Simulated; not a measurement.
**LiPd: a normal mode against strain**

Aim: map the energy of LiPd (P-6m2, No. 187; 2 atoms in the cell) over two coordinates, and find its wells, ridges and stiffness.

Program: an electronic-structure code. Level of theory: DFT PBEsol, scalar-relativistic, plane waves, PAW. These are calculated values, not measurements.

### Step 1. The system as given

The structure is hexagonal, space group P-6m2 (No. 187). The conventional cell has a = 2.743 Å, b = 2.743 Å, c = 4.143 Å, α = 90.00°, β = 90.00°, γ = 120.00°. Around Li (site symmetry -6m2) lie 6 Pd at 2.61 Å and 6 Li at 2.74 Å. Pd (site symmetry -6m2) is surrounded by 6 Li at 2.61 Å and 6 Pd at 2.74 Å.

Structure file:

```cif
data_structure
_symmetry_space_group_name_H-M 'P 1'
_symmetry_Int_Tables_number 1
_cell_length_a 2.7428
_cell_length_b 2.7428
_cell_length_c 4.1432
_cell_angle_alpha 90.000
_cell_angle_beta 90.000
_cell_angle_gamma 120.000
_cell_volume 26.99
loop_
_atom_site_label
_atom_site_type_symbol
_atom_site_fract_x
_atom_site_fract_y
_atom_site_fract_z
_atom_site_occupancy
Li1 Li 0.66667 0.33333 0.00000 1
Pd1 Pd 0.00000 0.00000 0.50000 1
```

It is the result of an earlier relaxation at this level (volume 13.50 Å³/atom; gap on the mesh: none (metal)).

### Step 2. Setting up the map

The energy is mapped over a normal mode and a strain (zone-centre modes of the cell shown) (x along [1 0 0], y along [1 2 0], z along [0 0 1] of the conventional cell).

First coordinate, amplitude of mode 4 (193 cm⁻¹), largest displacement in the unstrained cell: 7 values from −0.544 Å. Second coordinate, strain +e along z and -e/2 along x and y: 7 values from −7.00 %.

Nothing else is relaxed (the pattern is fixed in fractional coordinates). Energies count from the relaxed high-symmetry cell. Points are written as (first, second).

The modes come from a phonon run on the reference cell, made beforehand.

The patterns, per unit of each coordinate (Å):

```csv
atom,x1,y1,z1
Li1,1.000,0.000,0.000
Pd2,-0.065,0.000,0.000
```

Below, 6 of the grid's runs; all are launched alike.

### Step 3. The run at (0.000 Å, −7.00 %)

Contents of input.yaml:

```yaml
crystal:
  lattice:
    - [2.838793724, 0.0, 0.0]
    - [-1.419396862, 2.4584674811, 0.0]
    - [0.0, 0.0, 3.8531797406]
  atoms:
    - { symbol: Li, position: [0.6666666667, 0.3333333333, 0.0] }
    - { symbol: Pd, position: [0.0, 0.0, 0.5] }
basis:
  ecutwfc: 520.0
kpoints:
  mp_grid: { grid: [18, 18, 12] }
hamiltonian:
  xc: pbesol
scf:
  occupations: { method: gaussian, width: 0.15 }
output:
  forces: true
  stress: true
  eigenvalues: true
```

Launch:

```bash
> dft run input.yaml --threads 1 --pin off --max-ram 2048MiB --backend cpu --events-out ev --progress --plain --runs-dir out
```

The program printed:

```text
Warning: RAYON_NUM_THREADS=1 ignored (pool sized by the plan → 1); use --threads N
Engine: dft, x86_64-unknown-linux-gnu
Pseudopotentials: kind: paw
Pseudopotential: Li, paw, valence charge 3, recommended cutoff 420 eV (normal), Li.paw
Pseudopotential: Pd, paw, valence charge 18, recommended cutoff 420 eV (normal), Pd.paw
Functional definition: PBEsol
  exchange = pbesol_x
  correlation = pbesol_c
Crystal: 2 atoms, lattice volume = 26.892 Å³
Basis set: ecut = 520 eV, 711 PW (Γ), exchange–correlation on 48×48×60 points (8 copies of the dense FFT grid, shifted against one another)
Bands: 15, of which v1, the nominal top of the filled ones, is band 11 counted from 1 (10 counted from 0)
Symmetry: 12 space group operations
Space group: P-6m2 (ITA 187), of the structure as read, at distance tolerance 3.0e-5 Å
k-points: 259 of 3888 (time reversal used)
Non-local potential: Li, projectors of the file, l = 0: 3, l = 1: 2, l = 2: 1
Non-local potential: Pd, projectors of the file, l = 0: 2, l = 1: 2, l = 2: 2, l = 3: 1
PAW form: soft (Blöchl's): semilocal exchange-correlation on the pseudo side does not see the compensation charge
PAW frozen core: Pd, regenerated for the run's functional, and the local potential with it (the file was generated under x = pbe(κ = 0.804, μ = 0.2195149727645171), c = pbe(β = 0.06672455060314922))
PAW one-centre angular grid: Li, 110 points (default); XC on 64 Gauss nodes
PAW one-centre angular grid: Pd, 590 points (default); XC on 64 Gauss nodes
Initial density: superposition of atomic densities (neutral atoms: chi_scale 0, normalization atom), corrected by the library's trained network
Initial wavefunctions: pseudopotential atomic-orbital guess
Functional: x = pbesol(κ = 0.804, μ = 0.12345679012345678), c = pbesol(β = 0.046)
SCF iter   1: F=—  HF=-7110.382006 eV  |F-HF|=—  |Δ(HF+E_count)|=         —  Δρ=7.11e-3  dr2=1.25e-2  ethr=1.77e-3  ⟨swp⟩=5.0  Hψ=20369  notcnv=0
preconditioner: auto → none  [metal: Δε(μ)=0.019 eV  Ē_g=10.378 eV  σ=0.150 eV  W_gap=0.07  n_scr=8 (ndim 8)  ℏωp=23.7 eV  f_vac=0.000  D(μ)=0.62/eV (n_scr^D=2)  sad-step TF]
SCF iter   2: F=—  HF=-7110.379423 eV  |F-HF|=—  |Δ(HF+E_count)|=   2.58e-3  Δρ=3.23e-3  dr2=2.77e-3  ethr=5.94e-5  ⟨swp⟩=1.1  Hψ=5995  notcnv=0
SCF iter   3: F=—  HF=-7110.378781 eV  |F-HF|=—  |Δ(HF+E_count)|=   6.42e-4  Δρ=3.61e-4  dr2=3.51e-5  ethr=1.32e-5  ⟨swp⟩=2.3  Hψ=5479  notcnv=0
SCF iter   4: F=—  HF=-7110.378774 eV  |F-HF|=—  |Δ(HF+E_count)|=   7.69e-6  Δρ=5.58e-5  dr2=4.78e-7  ethr=1.67e-7  ⟨swp⟩=2.3  Hψ=5272  notcnv=0
iter 5 did not close the SCF: its close was put off for the readings that it lacked (scf_convergence_deferred on its scf_iter line)
SCF iter   5: F=-7110.378774 eV  HF=-7110.378774 eV  |F-HF|=9.17e-10  |Δ(HF+E_count)|=   9.10e-8  Δρ=6.95e-6  dr2=7.86e-9  ethr=2.27e-9  ⟨swp⟩=2.4  Hψ=5822  notcnv=0
SCF iter   6: F=-7110.378774 eV  HF=-7110.378774 eV  |F-HF|=2.14e-10  |Δ(HF+E_count)|=   2.20e-9  Δρ=1.15e-6  dr2=2.94e-10  ethr=3.74e-11  ⟨swp⟩=2.6  Hψ=12600  notcnv=0
SCF 1 converged in 6 iterations: F = -7110.378774 eV  dr2 = 2.94e-10
SCF converged after 6 iterations
Free energy (F): -7110.378774 eV
Harris-Foulkes:  -7110.378774 eV  (|F-HF|=2.14e-10)
Internal energy: -7110.372504 eV  (E = F + TS)
E sigma→0 (E₀):  -7110.375639 eV
Entropy (-TS):   -0.006269 eV (-3.135 meV/atom)
Fermi energy:    11.860123 eV
--- Per-component energies (eV) ---
  E_band       = -332.718378
  E_kinetic    = 538.666429
  E_local      = -2597.344285  (includes V_loc(G=0)·N_el)
  E_nonlocal   = 186.029008
  E_hartree    = 1054.136512
  E_xc         = -178.797852
  E_vxc        = -225.584496  (∫ρ·V_xc dr)
  E_paw        = -3705.161244  (= ΣΔE_a)
  E_vpaw       = -342.759045  (= ΣTr[D̂ρ^β])
  E_aug_tail   = -0.000025  (compensation charges beyond the density's cutoff)
  E_ewald      = -2408.203572
  E_core_change = 0.302524  (= ΣΔE_core)
  E_smearing   = -0.006269  (= −TS)
  E_closure    = -0.000000  (closes the sum)
  Σ components = -7110.378774   (vs F -7110.378774, Δ=0.00e0)
--- Forces (eV/Å), atoms counted from 1 ---
  atom   1  Li     0.00000000     0.00000000     0.00000000
  atom   2  Pd    -0.00000000    -0.00000000     0.00000000
  max |Σ_I F_I| component: 3.70e-17 eV/Å
--- Stress (GPa, compression-positive) ---
       -4.971527      -0.000000       0.000000
       -0.000000      -4.971527       0.000000
        0.000000       0.000000       6.357516
  P = ⅓ Tr σ = -1.1952 GPa (-11.952 kbar)
--- Band table (eV; the first three rows and the last of 259) ---
  k-point 0: bands = ["-71.9967", "-37.7535", "-37.6359", "-37.6359", "-32.6955", "6.1109", "8.1948", "9.4324", "9.4324", "10.7769", "10.7769", "14.3156", "21.2709", "27.5430", "27.5430"]
  k-point 1: bands = ["-71.9967", "-37.7540", "-37.6359", "-37.6359", "-32.6949", "6.1461", "8.2297", "9.4346", "9.4346", "10.7693", "10.7693", "14.0576", "21.6100", "27.5673", "27.5673"]
  k-point 2: bands = ["-71.9967", "-37.7556", "-37.6359", "-37.6359", "-32.6933", "6.2416", "8.3429", "9.4405", "9.4405", "10.7484", "10.7484", "13.4050", "22.5027", "27.6150", "27.6150"]
  k-point 258: bands = ["-71.9695", "-37.7968", "-37.7952", "-37.7238", "-32.6588", "8.5759", "9.0753", "9.0903", "9.4013", "10.4467", "14.8919", "17.8293", "17.9987", "18.9007", "19.1288"]
```

Run time: 4.7 s. Hardware: 1 thread of Intel Xeon Gold 6455B (Sapphire Rapids), shared host; peak memory 0.47 GiB.

Energy on the map's scale: 73 meV.

### Step 4. Grid point (0.000 Å, −2.33 %)

input.yaml, as its differences from that of step 3:

```diff
@@ -2,5 +2,5 @@
   lattice:
-    - [2.838793724, 0.0, 0.0]
-    - [-1.419396862, 2.4584674811, 0.0]
-    - [0.0, 0.0, 3.8531797406]
+    - [2.7747494405, 0.0, 0.0]
+    - [-1.3873747202, 2.4030035046, 0.0]
+    - [0.0, 0.0, 4.0466673684]
   atoms:
```

Launch:

```bash
> dft run input.yaml --threads 1 --pin off --max-ram 2048MiB --backend cpu --events-out ev --progress --plain --runs-dir out
```

The program printed:

```text
[... 31 lines left out ...]
SCF 1 converged in 6 iterations: F = -7110.442939 eV  dr2 = 2.71e-10
SCF converged after 6 iterations
Free energy (F): -7110.442939 eV
Harris-Foulkes:  -7110.442939 eV  (|F-HF|=1.72e-10)
Internal energy: -7110.434234 eV  (E = F + TS)
E sigma→0 (E₀):  -7110.438586 eV
Entropy (-TS):   -0.008705 eV (-4.352 meV/atom)
Fermi energy:    11.966421 eV
--- Per-component energies (eV) ---
  E_band       = -333.422624
  E_kinetic    = 538.324496
  E_local      = -2668.545671  (includes V_loc(G=0)·N_el)
  E_nonlocal   = 185.722645
  E_hartree    = 1089.589152
  E_xc         = -178.904817
  E_vxc        = -225.730175  (∫ρ·V_xc dr)
  E_paw        = -3704.913494  (= ΣΔE_a)
  E_vpaw       = -342.373134  (= ΣTr[D̂ρ^β])
  E_aug_tail   = -0.000027  (compensation charges beyond the density's cutoff)
  E_ewald      = -2372.009042
  E_core_change = 0.302524  (= ΣΔE_core)
  E_smearing   = -0.008705  (= −TS)
  E_closure    = -0.000000  (closes the sum)
  Σ components = -7110.442939   (vs F -7110.442939, Δ=0.00e0)
--- Forces (eV/Å), atoms counted from 1 ---
  atom   1  Li     0.00000000    -0.00000000    -0.00000000
  atom   2  Pd     0.00000000     0.00000000     0.00000000
  max |Σ_I F_I| component: 3.70e-17 eV/Å
--- Stress (GPa, compression-positive) ---
       -2.101403      -0.000000       0.000000
       -0.000000      -2.101403      -0.000000
        0.000000      -0.000000       2.234422
  P = ⅓ Tr σ = -0.6561 GPa (-6.561 kbar)
--- Band table (eV; the first three rows and the last of 259) ---
  k-point 0: bands = ["-72.0351", "-37.7723", "-37.6417", "-37.6417", "-32.8278", "6.0068", "8.0925", "9.4025", "9.4025", "10.8976", "10.8976", "13.4827", "20.1793", "28.3736", "28.3736"]
  k-point 1: bands = ["-72.0351", "-37.7726", "-37.6417", "-37.6417", "-32.8274", "6.0351", "8.1241", "9.4037", "9.4037", "10.8932", "10.8932", "13.2570", "20.4864", "28.3851", "28.3851"]
  k-point 2: bands = ["-72.0351", "-37.7736", "-37.6417", "-37.6417", "-32.8263", "6.1124", "8.2252", "9.4070", "9.4070", "10.8812", "10.8812", "12.6826", "21.3029", "28.4039", "28.4039"]
  k-point 258: bands = ["-71.9980", "-37.8466", "-37.8453", "-37.7308", "-32.7825", "8.6320", "9.0360", "9.0717", "9.3182", "10.3782", "14.9789", "17.7101", "18.1087", "19.1656", "19.4305"]
```

Run time: 4.7 s. Hardware: 1 thread of Intel Xeon Gold 6455B (Sapphire Rapids), shared host; peak memory 0.47 GiB.

That is 9 meV from the zero.

### Step 5. Point (0.000 Å, 7.00 %)

input.yaml, as its differences from that of step 4:

```diff
@@ -2,5 +2,5 @@
   lattice:
-    - [2.7747494405, 0.0, 0.0]
-    - [-1.3873747202, 2.4030035046, 0.0]
-    - [0.0, 0.0, 4.0466673684]
+    - [2.6467980132, 0.0, 0.0]
+    - [-1.3233990066, 2.2921943181, 0.0]
+    - [0.0, 0.0, 4.4332283036]
   atoms:
@@ -20 +20,5 @@
   eigenvalues: true
+  write_density: true
+  write_potential: true
+  elf: true
+  volumetric_format: npy
```

Launch:

```bash
> dft run input.yaml --threads 1 --pin off --max-ram 2048MiB --backend cpu --events-out ev --progress --plain --runs-dir out
```

The program printed:

```text
Warning: RAYON_NUM_THREADS=1 ignored (pool sized by the plan → 1); use --threads N
[... 7 set-up lines as earlier in the session ...]
Crystal: 2 atoms, lattice volume = 26.896 Å³
Basis set: ecut = 520 eV, 713 PW (Γ), exchange–correlation on 40×40×72 points (8 copies of the dense FFT grid, shifted against one another)
Bands: 15, of which v1, the nominal top of the filled ones, is band 11 counted from 1 (10 counted from 0)
[... 2 set-up lines as earlier in the session ...]
k-points: 259 of 3888 (time reversal used)
[... 9 set-up lines as earlier in the session ...]
SCF iter   1: F=—  HF=-7110.370736 eV  |F-HF|=—  |Δ(HF+E_count)|=         —  Δρ=1.07e-2  dr2=3.23e-2  ethr=1.77e-3  ⟨swp⟩=5.0  Hψ=20331  notcnv=0
preconditioner: auto → none  [metal: Δε(μ)=0.071 eV  Ē_g=10.503 eV  σ=0.150 eV  W_gap=0.26  n_scr=2 (ndim 8)  ℏωp=23.7 eV  f_vac=0.000  D(μ)=0.78/eV (n_scr^D=2)  sad-step TF]
SCF iter   2: F=—  HF=-7110.365490 eV  |F-HF|=—  |Δ(HF+E_count)|=   5.25e-3  Δρ=4.93e-3  dr2=7.45e-3  ethr=1.54e-4  ⟨swp⟩=1.0  Hψ=5959  notcnv=0
SCF iter   3: F=—  HF=-7110.364063 eV  |F-HF|=—  |Δ(HF+E_count)|=   1.43e-3  Δρ=5.83e-4  dr2=9.72e-5  ethr=3.55e-5  ⟨swp⟩=1.8  Hψ=4646  notcnv=0
SCF iter   4: F=—  HF=-7110.364047 eV  |F-HF|=—  |Δ(HF+E_count)|=   1.60e-5  Δρ=9.11e-5  dr2=1.25e-6  ethr=4.63e-7  ⟨swp⟩=2.3  Hψ=5051  notcnv=0
iter 5 did not close the SCF: its close was put off for the readings that it lacked (scf_convergence_deferred on its scf_iter line)
SCF iter   5: F=-7110.364047 eV  HF=-7110.364047 eV  |F-HF|=1.17e-8  |Δ(HF+E_count)|=   7.86e-8  Δρ=1.54e-5  dr2=1.86e-8  ethr=5.94e-9  ⟨swp⟩=2.2  Hψ=5567  notcnv=0
SCF iter   6: F=-7110.364047 eV  HF=-7110.364047 eV  |F-HF|=3.12e-10  |Δ(HF+E_count)|=   1.28e-8  Δρ=1.61e-6  dr2=4.46e-10  ethr=8.85e-11  ⟨swp⟩=5.5  Hψ=19892  notcnv=0
SCF 1 converged in 6 iterations: F = -7110.364047 eV  dr2 = 4.46e-10
SCF converged after 6 iterations
Free energy (F): -7110.364047 eV
Harris-Foulkes:  -7110.364047 eV  (|F-HF|=3.12e-10)
Internal energy: -7110.354914 eV  (E = F + TS)
E sigma→0 (E₀):  -7110.359480 eV
Entropy (-TS):   -0.009133 eV (-4.566 meV/atom)
Fermi energy:    12.345765 eV
--- Per-component energies (eV) ---
  E_band       = -332.168255
  E_kinetic    = 538.408273
  E_local      = -2846.216497  (includes V_loc(G=0)·N_el)
  E_nonlocal   = 185.273856
  E_hartree    = 1179.221375
  E_xc         = -179.311710
  E_vxc        = -226.279517  (∫ρ·V_xc dr)
  E_paw        = -3704.560082  (= ΣΔE_a)
  E_vpaw       = -341.798174  (= ΣTr[D̂ρ^β])
  E_aug_tail   = -0.000009  (compensation charges beyond the density's cutoff)
  E_ewald      = -2283.472645
  E_core_change = 0.302524  (= ΣΔE_core)
  E_smearing   = -0.009133  (= −TS)
  E_closure    = -0.000000  (closes the sum)
  Σ components = -7110.364047   (vs F -7110.364047, Δ=0.00e0)
--- Forces (eV/Å), atoms counted from 1 ---
  atom   1  Li     0.00000000    -0.00000000     0.00000000
  atom   2  Pd    -0.00000000     0.00000000     0.00000000
  max |Σ_I F_I| component: 1.08e-17 eV/Å
--- Stress (GPa, compression-positive) ---
        9.092347      -0.000000       0.000000
        0.000000       9.092347       0.000000
        0.000000       0.000000      -6.681069
  P = ⅓ Tr σ = 3.8345 GPa (38.345 kbar)
--- Band table (eV; the first three rows and the last of 259) ---
  k-point 0: bands = ["-71.9804", "-37.6445", "-37.5107", "-37.5107", "-32.9873", "5.8905", "7.9606", "9.3976", "9.3976", "11.3496", "11.3496", "12.3015", "18.3825", "30.1864", "30.3047"]
  k-point 1: bands = ["-71.9804", "-37.6446", "-37.5107", "-37.5107", "-32.9871", "5.9076", "7.9884", "9.3979", "9.3979", "11.3483", "11.3483", "12.1257", "18.6397", "30.1450", "30.3022"]
  k-point 2: bands = ["-71.9804", "-37.6450", "-37.5107", "-37.5107", "-32.9866", "5.9542", "8.0750", "9.3989", "9.3989", "11.3446", "11.3446", "11.6757", "19.3334", "29.9164", "30.2909"]
  k-point 258: bands = ["-71.9107", "-37.8453", "-37.8443", "-37.5715", "-32.9168", "8.8264", "9.0690", "9.1137", "9.2563", "10.5159", "15.3781", "17.3952", "18.9045", "19.9736", "20.3808"]
```

It took 6.7 s on 1 thread of Intel Xeon Gold 6455B (Sapphire Rapids), shared host; peak memory 0.45 GiB.

Density in a lattice plane of the grid's cell (edges 2.65 and 4.43 Å, at 0.000 of the third edge), which holds Pd.

Ten even steps from ' ' (0.06 e/Å³) to '@' (13.80 e/Å³):
```
                            
                            
                            
                            
                            
                            
--::..                  ..::
****==::              ::==**
@@%%**--..          ..--**%%
@@@@##==..          ..==##@@
@@%%**--..          ..--**%%
****==::              ::==**
--::..                  ..::
                            
                            
                            
                            
                            
                            
                            
```
Columns run along the first of these edges and rows up along the second, over one cell in 14 and 20 even steps from the bottom left corner. Atoms in the plane (fractional): Pd at (1.00, 0.50).

ELF in the same plane.

Ten even steps from ' ' (0.01) to '@' (0.54):
```
++++==::              ::==++
****++==::..      ..::==++**
******++==--::::::--==++****
++++++++++==========++++++++
++++++++==++++++++++==++++++
####**++==============++**##
@@@@@@##++==========++##@@@@
%%@@@@@@##==--==--==##@@@@@@
**##@@@@%%++--==--++%%@@@@##
==**%%@@%%++--==--++%%@@%%**
**##@@@@%%++--==--++%%@@@@##
%%@@@@@@##==--==--==##@@@@@@
@@@@@@##++==========++##@@@@
####**++==============++**##
++++++++==++++++++++==++++++
++++++++++==========++++++++
******++==--::::::--==++****
****++==::..      ..::==++**
++++==::              ::==++
====--..              ..--==
```
Columns run along the first of these edges and rows up along the second, over one cell in 14 and 20 even steps from the bottom left corner. Atoms in the plane (fractional): Pd at (1.00, 0.50).

Both are smooth fields of the valence electrons: close to the nuclei they are not physical.

Energy on the map's scale: 88 meV.

### Step 6. Grid point (0.000 Å, 2.33 %)

Contents of input.yaml:

```yaml
crystal:
  lattice:
    - [2.7108422967, 0.0, 0.0]
    - [-1.3554211484, 2.3476582946, 0.0]
    - [0.0, 0.0, 4.2397406758]
  atoms:
    - { symbol: Li, position: [0.6666666667, 0.3333333333, 0.0] }
    - { symbol: Pd, position: [0.0, 0.0, 0.5] }
basis:
  ecutwfc: 520.0
kpoints:
  mp_grid: { grid: [18, 18, 12] }
hamiltonian:
  xc: pbesol
scf:
  occupations: { method: gaussian, width: 0.15 }
output:
  forces: true
  stress: true
  eigenvalues: true
```

Launch:

```bash
> dft run input.yaml --threads 1 --pin off --max-ram 2048MiB --backend cpu --events-out ev --progress --plain --runs-dir out
```

The program printed:

```text
[... 31 lines left out ...]
SCF 1 converged in 6 iterations: F = -7110.442896 eV  dr2 = 7.70e-11
SCF converged after 6 iterations
Free energy (F): -7110.442896 eV
Harris-Foulkes:  -7110.442896 eV  (|F-HF|=5.46e-11)
Internal energy: -7110.433071 eV  (E = F + TS)
E sigma→0 (E₀):  -7110.437984 eV
Entropy (-TS):   -0.009826 eV (-4.913 meV/atom)
Fermi energy:    12.141988 eV
--- Per-component energies (eV) ---
  E_band       = -333.176382
  E_kinetic    = 538.218068
  E_local      = -2750.861587  (includes V_loc(G=0)·N_el)
  E_nonlocal   = 185.464067
  E_hartree    = 1131.002373
  E_xc         = -179.074813
  E_vxc        = -225.960248  (∫ρ·V_xc dr)
  E_paw        = -3704.706114  (= ΣΔE_a)
  E_vpaw       = -342.041937  (= ΣTr[D̂ρ^β])
  E_aug_tail   = -0.000019  (compensation charges beyond the density's cutoff)
  E_ewald      = -2330.777571
  E_core_change = 0.302524  (= ΣΔE_core)
  E_smearing   = -0.009826  (= −TS)
  E_closure    = -0.000000  (closes the sum)
  Σ components = -7110.442896   (vs F -7110.442896, Δ=0.00e0)
--- Forces (eV/Å), atoms counted from 1 ---
  atom   1  Li     0.00000000    -0.00000000     0.00000000
  atom   2  Pd     0.00000000     0.00000000     0.00000000
  max |Σ_I F_I| component: 3.24e-17 eV/Å
--- Stress (GPa, compression-positive) ---
        2.544175       0.000000       0.000000
        0.000000       2.544175       0.000000
        0.000000       0.000000      -2.245521
  P = ⅓ Tr σ = 0.9476 GPa (9.476 kbar)
--- Band table (eV; the first three rows and the last of 259) ---
  k-point 0: bands = ["-72.0260", "-37.7341", "-37.5962", "-37.5962", "-32.9268", "5.9371", "8.0143", "9.3960", "9.3960", "11.0916", "11.0916", "12.8187", "19.2179", "29.2908", "29.2908"]
  k-point 1: bands = ["-72.0260", "-37.7344", "-37.5962", "-37.5962", "-32.9265", "5.9595", "8.0435", "9.3966", "9.3966", "11.0891", "11.0891", "12.6199", "19.4985", "29.2937", "29.2937"]
  k-point 2: bands = ["-72.0260", "-37.7350", "-37.5962", "-37.5962", "-32.9257", "6.0207", "8.1360", "9.3984", "9.3984", "11.0823", "11.0823", "12.1123", "20.2504", "29.2938", "29.2938"]
  k-point 258: bands = ["-71.9752", "-37.8577", "-37.8565", "-37.6788", "-32.8704", "8.7185", "9.0365", "9.0850", "9.2754", "10.4040", "15.1415", "17.5092", "18.4687", "19.5266", "19.8538"]
```

It took 4.8 s on 1 thread of Intel Xeon Gold 6455B (Sapphire Rapids), shared host; peak memory 0.46 GiB.

That is 9 meV from the zero.

[end of part 1 of 2]
